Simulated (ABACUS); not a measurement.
# NiO (Fm-3m) in ABACUS: notebook

The runs below take NiO through band structure, equation of state, with WC.

Everything below comes from runs of ABACUS 3.10.1. Logs are shortened: lines on timing, memory, paths and dates and some standing lists are left out, and cuts for length are marked.

## 1. The crystal as given

The structure is cubic, space group Fm-3m (No. 225). Conventional cell: a = 4.172 Å, b = 4.172 Å, c = 4.172 Å, α = 90.00°, β = 90.00°, γ = 90.00°. Ni (site symmetry m-3m) is surrounded by 6 O at 2.09 Å. Around O (site symmetry m-3m) lie 6 Ni at 2.09 Å.

## 2. Band structure, WC, collinear spin, ferromagnetic start

The input, INPUT:

```
INPUT_PARAMETERS
suffix              NiO
calculation         nscf
basis_type          pw
pseudo_dir          ./
symmetry            -1
dft_functional      wc
ecutwfc             40.0
pseudo_rcut         10
nspin               2
nbands              23
ks_solver           dav
smearing_method     fd
smearing_sigma      0.00367493
scf_thr             1e-08
scf_nmax            100
mixing_type         broyden
mixing_beta         0.4
ecutrho             320.0
init_chg            file
pw_diag_thr         1e-07
out_band            1
kpar                4
```

The input, STRU:

```
ATOMIC_SPECIES
Ni 58.6934 ni_pbesol_v1.4.uspp.F.UPF
O 15.9990 o_pbesol_v1.2.uspp.F.UPF

LATTICE_CONSTANT
1.8897261246

LATTICE_VECTORS
2.9499103900 0.0000000000 0.0000000000
1.4749551950 2.5546973366 0.0000000000
1.4749551950 0.8515657789 2.4085917475

ATOMIC_POSITIONS
Direct

Ni
0.0
1
0.0000000000 0.0000000000 0.0000000000 1 1 1 mag 1

O
0.0
1
0.5000000000 0.5000000000 0.5000000000 1 1 1 mag 0
```

The input, KPT:

```
K_POINTS
12
Line
0.00000000 0.00000000 0.00000000 10 // G
0.50000000 0.00000000 0.50000000 10 // X
0.50000000 0.25000000 0.75000000 10 // W
0.37500000 0.37500000 0.75000000 10 // K
0.00000000 0.00000000 0.00000000 10 // G
0.50000000 0.50000000 0.50000000 10 // L
0.62500000 0.25000000 0.62500000 10 // U
0.50000000 0.25000000 0.75000000 10 // W
0.50000000 0.50000000 0.50000000 10 // L
0.37500000 0.37500000 0.75000000 1 // K
0.62500000 0.25000000 0.62500000 10 // U
0.50000000 0.00000000 0.50000000 1 // X
```

Potentials or basis: GBRV ultrasoft 1.5 PBEsol, plane waves.

Run with:

```
$ OMP_NUM_THREADS=1 mpirun -np 4 abacus > log
```

running log:

```text
ABACUS v3.10.1

               Atomic-orbital Based Ab-initio Computation at UStc

 ------------------------------------------------------------------------------------

 READING GENERAL INFORMATION
                           global_out_dir = OUT.NiO/
                           global_in_card = INPUT
                               pseudo_dir = ./
                              orbital_dir =
                                    DSIZE = 4
                                    GSIZE = 1

 READING UNITCELL INFORMATION
                                    ntype = 2
                  lattice constant (Bohr) = 1.88973
              lattice constant (Angstrom) = 1

 READING ATOM TYPE 1
                               atom label = Ni
                      L=0, number of zeta = 1
                      L=1, number of zeta = 1
                      L=2, number of zeta = 1
             number of atom for this type = 1
               magnetization of element 1 = 1

 READING ATOM TYPE 2
                               atom label = O
                      L=0, number of zeta = 1
                      L=1, number of zeta = 1
                      L=2, number of zeta = 1
             number of atom for this type = 1
               magnetization of element 2 = 0

                        TOTAL ATOM NUMBER = 2
DIRECT COORDINATES
    atom                   x                   y                   z     mag                  vx                  vy                  vz
taud_Ni1            0.0000000000        0.0000000000        0.0000000000  1.0000        0.0000000000        0.0000000000        0.0000000000
taud_O1            0.5000000000        0.5000000000        0.5000000000  0.0000        0.0000000000        0.0000000000        0.0000000000

                          Volume (Bohr^3) = 122.492
                             Volume (A^3) = 18.1514

 Lattice vectors: (Cartesian coordinate: in unit of a_0)
             +2.94991                  +0                  +0
             +1.47496             +2.5547                  +0
             +1.47496           +0.851566            +2.40859
 Reciprocal vectors: (Cartesian coordinate: in unit of 2 pi/a_0)
            +0.338993           -0.195718           -0.138393
                   -0           +0.391436           -0.138393
                   +0                  -0            +0.41518
 The esolver type has been set to : ksdft_pw

                PAO radial cut off (Bohr) = 10

 Read in pseudopotential file is ni_pbesol_v1.4.uspp.F.UPF
                     pseudopotential type = US
          exchange-correlation functional = PBEsol
                 nonlocal core correction = 1
                        valence electrons = 18
                                     lmax = 2
                           number of zeta = 5
                     number of projectors = 6
                           L of projector = 0
                           L of projector = 0
                           L of projector = 1
                           L of projector = 1
                           L of projector = 2
                           L of projector = 2
 XC functional updated to : wc
          exchange-correlation functional = WC
                PAO radial cut off (Bohr) = 10

 Read in pseudopotential file is o_pbesol_v1.2.uspp.F.UPF
                     pseudopotential type = US
          exchange-correlation functional = PBEsol
                 nonlocal core correction = 1
                        valence electrons = 6
                                     lmax = 2
                           number of zeta = 2
                     number of projectors = 5
                           L of projector = 0
                           L of projector = 0
                           L of projector = 1
                           L of projector = 1
                           L of projector = 2
 XC functional updated to : wc
          exchange-correlation functional = WC
     initial pseudo atomic orbital number = 17
 The readin total magnetization is 1

 SETUP THE ELECTRONS NUMBER
            electron number of element Ni = 18
      total electron number of element Ni = 18
             electron number of element O = 6
       total electron number of element O = 6
            AUTOSET number of electrons:  = 24
                           occupied bands = 12
                                   NBANDS = 23
                                   NLOCAL = 18

%%%%%%%%%%%%%%%%%%%%%%%%%%%%%%%%%%%%%%%%%%%%%%%%%%%%%%%%%%%%%%%%%%%%%%%%%%%%%%%%%%%%%%%%%%%%%%%%%%%%%%%%%%
 Warning: the number of valence electrons in pseudopotential > 10 for Ni: [Ar] 3d8 4s2
 Pseudopotentials with additional electrons can yield (more) accurate outcomes, but may be less efficient.
 If you're confident that your chosen pseudopotential is appropriate, you can safely ignore this warning.
%%%%%%%%%%%%%%%%%%%%%%%%%%%%%%%%%%%%%%%%%%%%%%%%%%%%%%%%%%%%%%%%%%%%%%%%%%%%%%%%%%%%%%%%%%%%%%%%%%%%%%%%%%

 SETUP THE PLANE WAVE BASIS
[... 57 lines left out ...]
       6  0.25000000  0.00000000  0.25000000  1.0000
[... 22 lines left out ...]
      29  0.40000000  0.35000000  0.75000000  1.0000
      30  0.38750000  0.36250000  0.75000000  1.0000
[... 72 further k points ...]

           k-point number in this process = 26
       minimum distributed K point number = 25
                             nks(nspin=2) = 52
                          nkstot(nspin=2) = 204

[... K-POINTS CARTESIAN COORDINATES: 52 rows ...]

[... K-POINTS DIRECT COORDINATES: 52 rows ...]

 SETUP PLANE WAVES FOR WAVE FUNCTIONS
     energy cutoff for wavefunc (unit:Ry) = 40
              fft grid for wave functions = [ 24, 24, 24 ]
                    number of plane waves = 749
                         number of sticks = 109

 PARALLEL PW FOR WAVE FUNCTIONS
     PROC   COLUMNS(POT)             PW
        1            109            749
 --------------- sum -------------------
        1            109            749

 SETUP NONLOCAL PSEUDOPOTENTIALS IN PLANE WAVE BASIS
 Ni non-local projectors:
 projector 1 L=0
 projector 2 L=0
 projector 3 L=1
 projector 4 L=1
 projector 5 L=2
 projector 6 L=2
 O non-local projectors:
 projector 1 L=0
 projector 2 L=0
 projector 3 L=1
 projector 4 L=1
 projector 5 L=2
      TOTAL NUMBER OF NONLOCAL PROJECTORS = 31

 Init Non-Local PseudoPotential table :
 Init Non-Local-Pseudopotential done.

                                     npwx = 532

 Make real space PAO into reciprocal space.
       max mesh points in Pseudopotential = 687
     dq(describe PAO in reciprocal space) = 0.01
                                    max q = 763

 number of pseudo atomic orbitals for Ni is 5
WARNING: norm of atomic wavefunction # 5 of atomic type Ni is 0.999993, renormalized

 number of pseudo atomic orbitals for O is 2

 -------------------------------------------
 NONSELF-CONSISTENT
 -------------------------------------------
                                 init_chg = file
 try to read charge from file
 Read in the charge density: OUT.NiO//NiO-CHARGE-DENSITY.restart

 PW ALGORITHM --------------- ION=   1  ELEC=   1--------------------------------
 k(1/204) Iter steps (avg)=7 threshold=1e-07
 k(2/204) Iter steps (avg)=7 threshold=1e-07
 k(3/204) Iter steps (avg)=8 threshold=1e-07
 k(4/204) Iter steps (avg)=8 threshold=1e-07
 k(5/204) Iter steps (avg)=8 threshold=1e-07
 k(6/204) Iter steps (avg)=8 threshold=1e-07
 k(7/204) Iter steps (avg)=10 threshold=1e-07
 k(8/204) Iter steps (avg)=12 threshold=1e-07
 k(9/204) Iter steps (avg)=13 threshold=1e-07
 k(10/204) Iter steps (avg)=11 threshold=1e-07
[... 32 lines left out ...]
 k(43/204) Iter steps (avg)=13 threshold=1e-07
 k(44/204) Iter steps (avg)=13 threshold=1e-07
 k(45/204) Iter steps (avg)=14 threshold=1e-07
 k(46/204) Iter steps (avg)=14 threshold=1e-07
 k(47/204) Iter steps (avg)=12 threshold=1e-07
 k(48/204) Iter steps (avg)=14 threshold=1e-07
 k(49/204) Iter steps (avg)=15 threshold=1e-07
 k(50/204) Iter steps (avg)=15 threshold=1e-07
 k(51/204) Iter steps (avg)=15 threshold=1e-07
 k(52/204) Iter steps (avg)=16 threshold=1e-07
[... levels at 52 k points of this process ...]

          total magnetism (Bohr mag/cell) = -0.000352304
       absolute magnetism (Bohr mag/cell) = 0.000377153
                        nelec for spin up = 11.9998
                      nelec for spin down = 12.0002

 Density error is 0.00000000000
                          Error Threshold = 1.00000000000e-07
----------------------------------------------------------
     Energy           Rydberg                 eV
----------------------------------------------------------
 E_KohnSham     -374.0411621318      -5089.0910915350
 E_KS(sigma->0) -374.0407457251      -5089.0854260309
 E_Harris       -374.0411621318      -5089.0910915350
 E_band         -24.3000626281       -330.6193134994
 E_one_elec     -215.6990590936      -2934.7362569123
 E_Hartree      121.8363364577       1657.6683992703
 E_xc           -40.9542990882       -557.2118251963
 E_Ewald        -239.2233075943      -3254.8000776886
 E_entropy(-TS) -0.0008328134        -0.0113310081
 E_descf        0.0000000000         0.0000000000
 E_exx          0.0000000000         0.0000000000
 E_Fermi        1.0050477495         13.6743761551
----------------------------------------------------------

 charge density convergence is achieved
 final etot is -5089.0910915 eV
 EFERMI = 13.674376155 eV

 STATE ENERGY(eV) AND OCCUPATIONS    NSPIN == 2
SPIN UP :
 1/26 kpoint (Cartesian) = 0.0000 0.0000 0.0000 (531 pws)
       1       -88.6593     0.00980392
       2       -49.2308     0.00980392
       3       -49.2308     0.00980392
       4       -49.2308     0.00980392
       5       -6.50931     0.00980392
       6        10.8324     0.00980392
[... 15 lines left out ...]
      22        39.4990        0.00000
      23        39.4990        0.00000

 2/26 kpoint (Cartesian) = 0.016950 -0.0097859 0.013839 (532 pws)
       1       -88.6592     0.00980392
       2       -49.2316     0.00980392
       3       -49.2311     0.00980392
       4       -49.2311     0.00980392
       5       -6.46891     0.00980392
       6        10.3551     0.00980392
[... 15 lines left out ...]
      22        39.5506        0.00000
      23        40.5583        0.00000
[... 73 lines left out ...]
      22        41.0455        0.00000
      23        44.1809        0.00000

 6/26 kpoint (Cartesian) = 0.084748 -0.048929 0.069197 (528 pws)
       1       -88.6572     0.00980392
       2       -49.2466     0.00980392
       3       -49.2372     0.00980392
       4       -49.2372     0.00980392
       5       -5.69448     0.00980392
       6        7.33669     0.00980392
[... 15 lines left out ...]
      22        42.9098        0.00000
      23        44.0866        0.00000

[... levels at 46 further k points ...]

 --------------------------------------------
 !FINAL_ETOT_IS -5089.091091534957 eV
 --------------------------------------------

 Output bands in file: OUT.NiO/BANDS_1.dat

 Output bands in file: OUT.NiO/BANDS_2.dat
```

Wall time 2.9 s (4 MPI ranks of Intel Xeon 6975P-C (Granite Rapids), shared host); peak memory 0.4 GiB.

Levels at the corners of the path, in eV from the Fermi level:
Spin up:
```csv
point,band 8,band 9,band 10,band 11,band 12,band 13,band 14,band 15,band 16,band 17
Γ,-3.14,-1.82,-1.82,-1.82,-1.61,-1.61,1.17,16.73,18.47,18.47
X,-4.50,-2.93,-1.19,-0.63,-0.63,-0.63,5.97,10.09,11.83,16.27
W,-5.89,-1.09,-1.09,-0.77,-0.63,0.03,8.39,10.22,10.22,13.09
K,-5.13,-1.75,-0.78,-0.59,-0.46,0.06,7.62,9.92,10.03,15.50
Γ,-3.14,-1.82,-1.82,-1.82,-1.61,-1.61,1.17,16.73,18.47,18.47
L,-5.54,-0.93,-0.93,-0.55,1.35,1.35,4.97,9.79,13.63,13.63
U,-5.13,-1.75,-0.78,-0.59,-0.46,0.06,7.62,9.92,10.03,15.50
W,-5.89,-1.09,-1.09,-0.77,-0.63,0.03,8.39,10.22,10.22,13.09
L,-5.54,-0.93,-0.93,-0.55,1.35,1.35,4.97,9.79,13.63,13.63
K,-5.13,-1.75,-0.78,-0.59,-0.46,0.06,7.62,9.92,10.03,15.50
U,-5.13,-1.75,-0.78,-0.59,-0.46,0.06,7.62,9.92,10.03,15.50
X,-4.50,-2.93,-1.19,-0.63,-0.63,-0.63,5.97,10.09,11.83,16.27
```
Spin down:
| point | band 9 | band 10 | band 11 | band 12 | band 13 | band 14 | band 15 | band 16 |
| --- | --- | --- | --- | --- | --- | --- | --- | --- |
| Γ | -1.82 | -1.82 | -1.82 | -1.61 | -1.61 | 1.17 | 16.73 | 18.47 |
| X | -2.93 | -1.19 | -0.63 | -0.63 | -0.63 | 5.97 | 10.09 | 11.83 |
| W | -1.09 | -1.09 | -0.77 | -0.63 | 0.03 | 8.39 | 10.22 | 10.22 |
| K | -1.75 | -0.78 | -0.59 | -0.46 | 0.06 | 7.62 | 9.92 | 10.03 |
| Γ | -1.82 | -1.82 | -1.82 | -1.61 | -1.61 | 1.17 | 16.73 | 18.47 |
| L | -0.93 | -0.93 | -0.55 | 1.35 | 1.35 | 4.97 | 9.79 | 13.63 |
| U | -1.75 | -0.78 | -0.59 | -0.46 | 0.06 | 7.62 | 9.92 | 10.03 |
| W | -1.09 | -1.09 | -0.77 | -0.63 | 0.03 | 8.39 | 10.22 | 10.22 |
| L | -0.93 | -0.93 | -0.55 | 1.35 | 1.35 | 4.97 | 9.79 | 13.63 |
| K | -1.75 | -0.78 | -0.59 | -0.46 | 0.06 | 7.62 | 9.92 | 10.03 |
| U | -1.75 | -0.78 | -0.59 | -0.46 | 0.06 | 7.62 | 9.92 | 10.03 |
| X | -2.93 | -1.19 | -0.63 | -0.63 | -0.63 | 5.97 | 10.09 | 11.83 |

Caveat: the density is read from an earlier self-consistent run, whose mesh may be coarse; the potentials were made for another functional, which shifts forces and pressure.

## 3. Equation of state, WC, collinear spin, ferromagnetic start, 8.53 Å³/atom (volume scaled by 0.94)

The input, INPUT:

```
INPUT_PARAMETERS
suffix              NiO
calculation         scf
basis_type          pw
pseudo_dir          ./
symmetry            1
dft_functional      wc
ecutwfc             40
pseudo_rcut         10
nspin               2
nbands              17
ks_solver           dav
smearing_method     fd
smearing_sigma      0.00367493
scf_thr             1e-08
scf_nmax            100
mixing_type         broyden
mixing_beta         0.4
cal_force           1
cal_stress          1
ecutrho             320
kpar                4
```

The input, STRU:

```
ATOMIC_SPECIES
Ni 58.6934 ni_pbesol_v1.4.uspp.F.UPF
O 15.9990 o_pbesol_v1.2.uspp.F.UPF

LATTICE_CONSTANT
1.8897261246

LATTICE_VECTORS
0.0000000000 2.0433202721 2.0433202721
2.0433202721 0.0000000000 2.0433202721
2.0433202721 2.0433202721 0.0000000000

ATOMIC_POSITIONS
Cartesian

Ni
0.0
1
0.0000000000 0.0000000000 0.0000000000 1 1 1 mag 1

O
0.0
1
2.0433202721 2.0433202721 2.0433202721 1 1 1 mag 0
```

The input, KPT:

```
K_POINTS
0
Gamma
9 9 9 0 0 0
```

Potentials or basis: GBRV ultrasoft 1.5 PBEsol, plane waves.

Run with:

```
$ OMP_NUM_THREADS=1 mpirun -np 4 abacus > log
```

It took 8 s on 4 MPI ranks of Intel Xeon 6975P-C (Granite Rapids), shared host; peak memory 0.36 GiB.

The run converged. Its results:

| Item | Value |
| --- | --- |
| Free energy | -5089.2112 eV |
| Pressure | -28.2 GPa |
| Band gap on the k mesh | none (metal or under the smearing width) |
| Net moment | 0.00 μB per cell |
| Absolute moment | 0.00 μB per cell |

Caveat: the potentials were made for another functional, which shifts forces and pressure; semilocal functionals often make such compounds metallic where correlation or magnetic order opens a gap, which also shifts bond lengths.

## 4. Equation of state, WC, collinear spin, ferromagnetic start, 8.89 Å³/atom (volume scaled by 0.98)

INPUT is that of step 3.

The input, STRU:

```
ATOMIC_SPECIES
Ni 58.6934 ni_pbesol_v1.4.uspp.F.UPF
O 15.9990 o_pbesol_v1.2.uspp.F.UPF

LATTICE_CONSTANT
1.8897261246

LATTICE_VECTORS
0.0000000000 2.0719018797 2.0719018797
2.0719018797 0.0000000000 2.0719018797
2.0719018797 2.0719018797 0.0000000000

ATOMIC_POSITIONS
Cartesian

Ni
0.0
1
0.0000000000 0.0000000000 0.0000000000 1 1 1 mag 1

O
0.0
1
2.0719018797 2.0719018797 2.0719018797 1 1 1 mag 0
```

KPT is that of step 3.

Run with:

```
$ OMP_NUM_THREADS=1 mpirun -np 4 abacus > log
```

It took 9.1 s on 4 MPI ranks of Intel Xeon 6975P-C (Granite Rapids), shared host; peak memory 0.36 GiB.

The run converged. Its results:

```
Free energy            : -5089.0849 eV
Pressure               : -35.6 GPa
Band gap on the k mesh : none (metal or under the smearing width)
Net moment             : 0.00 μB per cell
Absolute moment        : 0.00 μB per cell
```

Caveat: the potentials were made for another functional, which shifts forces and pressure; semilocal functionals often make such compounds metallic where correlation or magnetic order opens a gap, which also shifts bond lengths.

## 5. Equation of state, WC, collinear spin, ferromagnetic start, 9.26 Å³/atom (volume scaled by 1.02)

INPUT is that of step 4.

The input, STRU:

```
ATOMIC_SPECIES
Ni 58.6934 ni_pbesol_v1.4.uspp.F.UPF
O 15.9990 o_pbesol_v1.2.uspp.F.UPF

LATTICE_CONSTANT
1.8897261246

LATTICE_VECTORS
0.0000000000 2.0997159621 2.0997159621
2.0997159621 0.0000000000 2.0997159621
2.0997159621 2.0997159621 0.0000000000

ATOMIC_POSITIONS
Cartesian

Ni
0.0
1
0.0000000000 0.0000000000 0.0000000000 1 1 1 mag 1

O
0.0
1
2.0997159621 2.0997159621 2.0997159621 1 1 1 mag 0
```

KPT is that of step 4.

Run with:

```
$ OMP_NUM_THREADS=1 mpirun -np 4 abacus > log
```

It took 9.5 s on 4 MPI ranks of Intel Xeon 6975P-C (Granite Rapids), shared host; peak memory 0.36 GiB.

It converged, with:

- Free energy: -5088.9285 eV
- Pressure: -41.3 GPa
- Band gap on the k mesh: none (metal or under the smearing width)
- Net moment: 0.00 μB per cell
- Absolute moment: 0.00 μB per cell

Caveat: the potentials were made for another functional, which shifts forces and pressure; semilocal functionals often make such compounds metallic where correlation or magnetic order opens a gap, which also shifts bond lengths.

## 6. Equation of state, WC, collinear spin, ferromagnetic start, 9.62 Å³/atom (volume scaled by 1.06)

INPUT is that of step 5.

The input, STRU:

```
ATOMIC_SPECIES
Ni 58.6934 ni_pbesol_v1.4.uspp.F.UPF
O 15.9990 o_pbesol_v1.2.uspp.F.UPF

LATTICE_CONSTANT
1.8897261246

LATTICE_VECTORS
0.0000000000 2.1268120599 2.1268120599
2.1268120599 0.0000000000 2.1268120599
2.1268120599 2.1268120599 0.0000000000

ATOMIC_POSITIONS
Cartesian

Ni
0.0
1
0.0000000000 0.0000000000 0.0000000000 1 1 1 mag 1

O
0.0
1
2.1268120599 2.1268120599 2.1268120599 1 1 1 mag 0
```

KPT is that of step 5.

Potentials or basis: GBRV ultrasoft 1.5 PBEsol, plane waves.

Run with:

```
$ OMP_NUM_THREADS=1 mpirun -np 4 abacus > log
```

Run time: 10 s. Hardware: 4 MPI ranks of Intel Xeon 6975P-C (Granite Rapids), shared host; peak memory 0.48 GiB.

Results (log left out):

```yaml
Free_energy: -5088.7503 eV
Pressure: -45.4 GPa
Band_gap_on_the_k_mesh: none (metal or under the smearing width)
Net_moment: 0.00 μB per cell
Absolute_moment: 0.00 μB per cell
```

Caveat: the potentials were made for another functional, which shifts forces and pressure; semilocal functionals often make such compounds metallic where correlation or magnetic order opens a gap, which also shifts bond lengths.

## 7. Equation of state, WC, collinear spin, ferromagnetic start

No new run: the results of the series are fitted here.

Results:

```
Equilibrium volume : 7.81 Å³/atom (rough: see the caveat)
Bulk modulus       : 340 GPa (rough)
```

Energy against volume, from the lowest point:
| volume (Å³/atom) | energy (meV/atom) |
| --- | --- |
| 8.531 | 0.00 |
| 8.894 | 63.16 |
| 9.257 | 141.32 |
| 9.620 | 230.44 |

Caveat: the minimum lies near or beyond the end of the volumes run; the potentials were made for another functional, which shifts forces and pressure.
